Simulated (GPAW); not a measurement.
Sn:

```
CELL_PARAMETERS angstrom
0.00000 3.23334 3.23334
3.23334 0.00000 3.23334
3.23334 3.23334 0.00000
ATOMIC_POSITIONS crystal
Sn 0.75000 0.75000 0.75000
Sn 0.50000 0.50000 0.50000
```

This isn't the form of Sn at room conditions, which is tetragonal (white tin).

- Program: GPAW 26.7.0
- Task: relaxation of cell and atoms
- Functional: AM05
- Potentials or basis: PAW data sets generated in the run's folder for this functional
- Cutoff: 600 eV
- Basis: pw
- k mesh: 6 × 6 × 6
- Occupations: fermi-dirac, width 0.05 eV
- Spin: no spin polarisation

At the start: pressure 1.7 GPa; volume 33.80 Å³/atom.

Q: Where does the relaxation end?

A: Over 3 steps the energy falls by 6.6 meV/atom and the volume is 35.05 Å³/atom (+3.7 %); space group Fd-3m (No. 227, to 0.05 Å).

Step by step:
```tsv
step	energy change (eV)	largest force (eV/Å)	pressure (GPa)	volume (Å³)
1	0.0000	0.0000	1.66	67.61
2	-0.0048	0.0000	1.30	68.11
3	-0.0132	0.0000	0.05	70.10
```

Final structure:
```
CELL_PARAMETERS angstrom
0.00000 3.27264 3.27264
3.27264 0.00000 3.27264
3.27264 3.27264 0.00000
ATOMIC_POSITIONS crystal
Sn 0.75000 0.75000 0.75000
Sn 0.50000 0.50000 0.50000
```

Caveat: the real-space grid changes only in steps as the cell moves.

The AM05 cell relaxation behind this (2 atoms in its input) took 28 s of wall time on one thread of Intel Xeon 6975P-C (Granite Rapids). The host was shared, so the time is rough.
